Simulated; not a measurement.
Crystal: ZrBrN.

```xyz
6
Lattice="3.6197 0.0000 0.0000 0.0000 4.1193 0.0000 0.0000 0.0000 9.0224" Properties=species:S:1:pos:R:3 pbc="T T T"
Zr    1.8099    0.0000    8.1381
Zr    0.0000    2.0596    0.8842
Br    1.8099    2.0596    2.9761
Br    0.0000    0.0000    6.0463
N     1.8099    2.0596    8.7471
N     0.0000    0.0000    0.2753
```

The cell is a database's computed one.

- Program: an electronic-structure code
- Task: relaxation of cell and atoms
- Functional: PBEsol
- Potentials or basis: built-in PAW
- Cutoff: 420 eV (not typed: the program's choice for these potentials)
- k mesh: 7 × 7 × 3
- Occupations: fermi-dirac, width 0.05 eV
- Spin: no spin polarisation

At the start: volume 22.42 Å³/atom.

How do energy, volume and symmetry change on relaxing?

It ends after 6 steps and the volume is 22.11 Å³/atom (-1.4 %); space group Pmmn (No. 59, to 0.05 Å).

Step by step:
```
step  energy change (eV)  largest force (eV/Å)  volume (Å³)
   1              0.0000                0.2346       134.53
   2             -0.0169                0.1436       132.27
   3             -0.0218                0.0187       132.45
   4             -0.0217                0.0065       132.69
   5             -0.0218                0.0006       132.63
   6             -0.0201                0.0004       132.63
```

Final structure:
```yaml
crystal:
  lattice:
    - [3.58657, 0.00000, 0.00000]
    - [0.00000, 4.10231, 0.00000]
    - [0.00000, 0.00000, 9.01452]
  atoms:
    - { symbol: Zr, position: [0.50000, 0.00000, 0.90297] }
    - { symbol: Zr, position: [0.00000, 0.50000, 0.09703] }
    - { symbol: Br, position: [0.50000, 0.50000, 0.32749] }
    - { symbol: Br, position: [0.00000, 0.00000, 0.67251] }
    - { symbol: N, position: [0.50000, 0.50000, 0.96860] }
    - { symbol: N, position: [0.00000, 0.00000, 0.03140] }
```

Caveat: the plane-wave basis is chosen anew once the cell has moved, so the energies of steps on either side of that aren't comparable; this functional lacks dispersion, which binds the layers, so the pressure and a relaxed spacing across them are unreliable; the PAW data sets come from PBE, with cores solved anew for the run's functional, which leaves a small shift of forces and pressure.

Run time: a run of the PBEsol cell relaxation behind this (6 atoms in its input) needed 69 s (wall time) on 2 threads of Intel Xeon at 2.5 GHz (Skylake/Cascade Lake), with a peak memory of 0.5 GiB. Launch command: `dft run input.yaml --threads 2 --pin off --max-ram 5632MiB --backend cpu --events-out ev --progress --plain --runs-dir out`. The host was shared, so the time is rough. The program was a development build.
